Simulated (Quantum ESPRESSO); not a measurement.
ScF3, 4 atoms in the cell. The structure is cubic, space group Pm-3m (No. 221). Conventional cell: a = 4.012 Å, b = 4.012 Å, c = 4.012 Å, α = 90.00°, β = 90.00°, γ = 90.00°. Sc (site symmetry m-3m) is surrounded by 6 F at 2.01 Å. F (site symmetry 4/mmm) is surrounded by 2 Sc at 2.01 Å. 

```yaml
Program: Quantum ESPRESSO 7.5
Task: dielectric tensor
Functional: AM05
Potentials_or_basis: GBRV 1.5 PBE
Cutoff: 612 eV
Density_cutoff: 4898 eV
k_mesh: 6 × 6 × 6, shifted
Occupations: fermi-dirac, width 0.05 eV
Spin: no spin polarisation
Mixing_beta: 0.5
Most_SCF_iterations: 120
SCF_threshold: 8e-10 Ry
```

Potentials or basis: GBRV 1.5 PBE.

The run is started by

```bash
$ OMP_NUM_THREADS=1 pw.x -in pw.in > pw.out
$ OMP_NUM_THREADS=1 pw.x -in scf2.in > scf2.out
$ OMP_NUM_THREADS=1 ph.x -in ph.in > ph.out
```

Hardware: 1 thread of Intel(R) Xeon(R) Processor @ 2.50GHz (Skylake/Cascade Lake) (shared host).

Task: Estimate the wall time of this run.

Result: It took 4 min on 1 thread of Intel(R) Xeon(R) Processor @ 2.50GHz (Skylake/Cascade Lake), with other jobs on the host, peak memory 0.23 GiB. Counts: scf iterations 13, k pools 1, bands 24, k points 10, g dense 50301.
